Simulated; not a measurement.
The elements of this relaxed crystal are hidden behind letters.

```
lattice vectors (Å)
   4.6177    0.0000    0.0000
  -2.3088    3.9990    0.0000
   0.0000    0.0000   10.4812
fractional positions
X 0.5055 0.0000 0.3333
X 0.0000 0.5055 0.6667
X 0.4945 0.4945 0.0000
Z 0.5022 0.0000 0.8333
Z 0.0000 0.5022 0.1667
Z 0.4978 0.4978 0.5000
```

Theory: DFT PBE, scalar-relativistic, plane waves, PAW. Cutoff 420 eV, Γ-centred 12×12×4 mesh (6-atom cell), Gaussian smearing of 0.10 eV, no spin polarisation.

| Property | Result |
| --- | --- |
| Space group | P3_121 (No. 152) |
| Conventional cell | a = 4.618 Å, c = 10.481 Å |
| Volume per atom | 32.26 Å³ |
| Density | 6.18 g/cm³ |
| Energy over the elements | −0.36 eV/atom |
| Gap on the 12×12×4 mesh of the 6-atom cell | 0.02 eV by band count, less than the smearing, so the run treats it as a metal |

Energies are uncorrected and count from the elements' standard states at the same level.

**Question.** X is a d-block element of period 5 and Z is a p-block element of period 5. Which elements are they?

**Answer.** X = Cd, Z = Te, so the formula is CdTe. Density times volume gives a mean mass of 6.18 × 32.26/1.6605 = 120.1 u per atom, and this set has 120.0 u. Around Cd lie 4 Te at 2.89–2.90 Å; Te has 4 Cd at 2.89–2.90 Å. Other sets within the hints have nearly the same mass, so mass alone doesn't settle it; this one was computed.

These runs have no spin–orbit coupling, which can matter for Te. A structure relaxed within its symmetry needn't be a true minimum. Another cell of CdTe relaxed alike, in F-43m (a cell as deposited in COD), lies 107 meV/atom lower, so this cell isn't the stable form at this level.

Wall-clock times, where recorded: PBE single point (6 atoms), 28 s; PBE cell relaxation (2 runs, 2 to 6 atoms), 91 s to 10 min each. They ran on one thread of Intel Xeon at 2.5 GHz (Skylake/Cascade Lake). Launch command: `dft run input.yaml --threads 1 --pin off --max-ram 2560MiB --backend cpu --events-out ev --progress --plain --runs-dir out`. The times give a sense of scale, and aren't a controlled comparison. The hosts were shared with other jobs. The program was a development build.
